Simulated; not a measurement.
## MnPt: the effect of functional

Crystal: MnPt.

```xyz
2
Lattice="2.8855 0.0000 0.0000 0.0000 2.8855 0.0000 0.0000 0.0000 3.7318" Properties=species:S:1:pos:R:3 pbc="T T T"
Pt    1.4428    1.4428    1.8659
Mn    0.0000    0.0000    0.0000
```

The cell isn't the ideal one: volume scaled by 1.06.

Alike in all runs:

| Quantity | Value |
| --- | --- |
| Program | unnamed code |
| Task | single point |
| Potentials or basis | all-electron LAPW, scalar-relativistic |
| Cutoff | 254 eV (chosen from the basis error) |
| Basis error allowed | 0.001 eV/atom |
| k mesh | 9 × 9 × 7 |
| Occupations | fermi-dirac, width 0.05 eV |
| Spin | collinear spin, ferromagnetic start |
| Starting moments | [0.0, 4.0] μB |

Problem. One run gave: pressure -5.9 GPa; moment 4.45 μB. Which functional did it use?
A. LDA
B. r2SCAN
C. PBEsol

Solution. B.

```tsv
functional	pressure (GPa)	moment (μB)
LDA	-18.1	4.22
PBEsol	-12.0	4.31
r2SCAN	-5.9	4.45
```

Wall-clock times with 2 atoms in the input: LDA single point, 28 s; PBEsol single point, 35 s; r2SCAN single point, 54 s. They ran on 2 threads of Arm Neoverse V1. Each time covers all that its run computed. The hosts were shared with other jobs. The program was a development build.
